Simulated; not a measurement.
## NbH2: phonon entropy against temperature

Results calculated with an electronic-structure code, not measured. Harmonic vibrational free energy, entropy and heat capacity at constant volume, per atom, from the force constants of a q mesh, imaginary modes left out; plane waves with PAW datasets, Gamma-centred k mesh.

Structure of every row (space group Fm-3m, No. 225):
```
CELL_PARAMETERS angstrom
0.00000 2.29650 2.29650
2.29650 0.00000 2.29650
2.29650 2.29650 0.00000
ATOMIC_POSITIONS crystal
Nb 0.00000 0.00000 0.00000
H 0.25000 0.25000 0.25000
H 0.75000 0.75000 0.75000
```

Settings of every row: functional PBE; dispersion none; spin none; wave cutoff 420 eV; k mesh 16x16x16; occupations fermi dirac; smearing width 0.15 eV; volume over rest 1.02; phonon method linear response; q mesh 4x4x4.

Limits: metal sensitive to the k mesh.

| row | temperature (K) | phonon entropy (kB/atom) | phonon free energy (meV/atom) | phonon heat capacity (kB/atom) |
| --- | --- | --- | --- | --- |
| 1 | 200 | 1.011 | 148.6 | 0.936 |
| 2 | 300 | 1.433 | 138 | 1.182 |
| 3 | 400 | 1.817 | 124 | 1.505 |
| 4 | 500 | 2.186 | 106.7 | 1.807 |
| 5 | 600 | 2.538 | 86.4 | 2.051 |
| 6 | 700 | ? | ? | ? |
| 7 | 800 | 3.177 | 37 | 2.381 |
| 8 | 900 | 3.464 | 8.4 | 2.49 |
| 9 | 1000 | 3.731 | -22.6 | 2.573 |

Question: what phonon entropy should row 6 give?

Worked fit of phonon entropy. Entropy rises as the heat capacity times the change of ln T, so take t = ln(T / 300 K). The shown rows have t = -0.4055, 0, 0.2877, 0.5108, 0.6931, 0.9808, 1.0986, 1.204. Least squares give phonon entropy = 1.4178 + 1.22268 × t + 0.58003 × t² kB/atom; a straight line predicts inner rows, each left out in turn, worse (root mean square 0.14 against 0.01 kB/atom). The rows lie off it by -0.006, 0.015, -0.001, -0.008, -0.006, 0.002, 0.003, 0.000 (root mean square 0.0068 kB/atom). The slope at t = 0, 1.22 kB/atom, estimates the heat capacity at 300 K. The withheld row has t = 0.8473, so the fit gives 1.4178 + 1.22268 × (0.8473) + 0.58003 × (0.8473)² = 2.870 kB/atom.

The calculation gave 2.869 kB/atom. The fit lies 0.001 kB/atom (0.037 % of the column's range) above it, one unit of the last digit.

The other values of row 6: phonon free energy 63.1 meV/atom; phonon heat capacity 2.239 kB/atom.

The PBE phonon run behind this took 7.1 min (wall time) on 2 threads (processor not recorded). The program was a development build.
